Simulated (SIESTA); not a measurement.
# CoO under changes of volume

One of the cells (11.575 Å³/atom); the others are scaled copies at fixed shape and fractional positions:

```xyz
4
Lattice="3.1976 0.0000 0.0000 -1.5988 2.7692 0.0000 0.0000 0.0000 5.2287" Properties=species:S:1:pos:R:3 pbc="T T T"
Co    0.0000    1.8462    2.6319
Co    0.0000    0.0000    0.0182
O     0.0000    1.8462    4.5571
O     0.0000    0.0000    1.9430
```

Measurements of this composition are mostly on another form, of space group No. 225.

```yaml
Program: SIESTA 5.4.2
Functional: PBEsol
Potentials_or_basis: PseudoDojo 0.4 standard (PBEsol files)
Basis: DZP (energy shift 0.003 Ry; two zetas on semicore shells)
Grid_cutoff: 800 Ry
Energy_shift: 0.003 Ry
k_mesh: 8 × 8 × 4
Occupations: fermi-dirac, width 0.05 eV
Spin: collinear spin, ferromagnetic start
Starting_moments: "[2.0, 2.0, 0.0, 0.0] μB"
```

```csv
volume (Å³/atom),energy over the lowest point (meV/atom),pressure (GPa),moment (μB per cell),largest force (eV/Å)
10.881,?,?,?,?
11.112,0.00,-1.5,5.59,0.346
11.344,3.81,-3.9,5.72,0.319
11.575,10.97,-6.2,5.83,0.291
11.807,21.46,-8.6,5.91,0.264
12.038,35.18,-10.6,5.95,0.241
12.270,51.68,-12.5,5.98,0.225
```

Task: What does the run at 10.881 Å³/atom give?

Result: Energy over the lowest point 0.01 meV/atom; pressure 1.2 GPa; moment 5.38 μB per cell; largest force 0.384 eV/Å.

Worked out: A Birch-Murnaghan fit of order 3 (a polynomial in V^(-2/3)) to the other rows has its minimum at 10.99 Å³/atom, just outside them, with B0 = V·E''(V) = 124 GPa (rough, since the energies scatter) at fixed shape and positions, which overstates the stiffness. It gives -0.07 meV/atom at 10.881 Å³/atom, against the run's 0.01, and -dE/dV = 1.2 GPa, against 1.2. A parabola through the other rows of the moment, of slope 0.756 μB per Å³/atom there, extrapolates to 5.43 μB, against the run's 5.38.

Energies are extrapolated to zero smearing.

Caveats: short orbitals over semicore shells can move pressures by several GPa; the basis of atomic orbitals isn't converged, which shifts pressures, moduli and gaps.

Time and hardware: 7 timed runs behind this (PBEsol single point; inputs of 4 atoms) took 68 to 83 s of wall time each (median 71 s), on one thread of AMD EPYC 9R45 (Zen 5). Launch command of the longest: `siesta < CoO.fdf > CoO.out 2>&1`. The hosts were shared, so the times are rough.
